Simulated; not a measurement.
**GdHO2: what a change of basis.ecutwfc does**

Level of theory: PBE+U (Gd 6 eV), collinear spin, scalar-relativistic; plane waves to 420 eV (PAW set soft_2), k-mesh 2×2×2 shifted by half a step. These are the settings of the reference run.

Cell:

```
cell
1.0
     4.3843    3.7503   -0.0011
     4.3843   -3.7503   -0.0011
     1.9758    0.0000   -5.8122
Gd H O
4 4 8
Direct
  0.5413 0.7913 0.8111
  0.0413 0.2913 0.8111
  0.4587 0.2087 0.1889
  0.9587 0.7087 0.1889
  0.8631 0.1131 0.4288
  0.3631 0.6131 0.4288
  0.1369 0.8869 0.5712
  0.6369 0.3869 0.5712
  0.7568 0.0068 0.9541
  0.2568 0.5068 0.9541
  0.2432 0.9932 0.0459
  0.7432 0.4932 0.0459
  0.7503 0.0003 0.4392
  0.2503 0.5003 0.4392
  0.2497 0.9997 0.5608
  0.7497 0.4997 0.5608
```

The reference run of this cell is solved again as a single point with these keys changed:

| key | reference run | changed run |
| --- | --- | --- |
| basis.ecutwfc | 420 | 51.4 Ry |

Question: Does this change matter?

Answer: 

```
                                    quantity  reference run  changed run
energy, changed less reference (meV an atom)              0         -4.6
                              pressure (GPa)            0.0          0.0
                        largest force (eV/Å)           0.01         0.02
                        gap on the mesh (eV)           4.80         4.80
                     moment of the cell (μB)          28.00        28.00
```

The energy moves by 4.6 meV an atom (0.07 eV for the cell). It took 16 iterations.

Caveats: the reference run: open f or d shells may hold a state above the lowest; a single point, atoms not relaxed again; semilocal functionals make gaps too small and can close them.

Timing: 4 timed runs behind this (inputs of 8 to 16 atoms) took 5.1 to 83 s of wall time each, on 8 threads of Intel Xeon Platinum 8175M (Skylake/Cascade Lake). For example: PBE+U single point (16 atoms), 5.1 s; PBE+U cell relaxation (8 atoms), 83 s. Launch command: `dft run input.yaml --threads 8 --pin off --max-ram 14336MiB --backend cpu --events-out ev --progress --plain --runs-dir out`. This isn't a like-for-like benchmark. The hosts were shared with other jobs. The program was a development build.
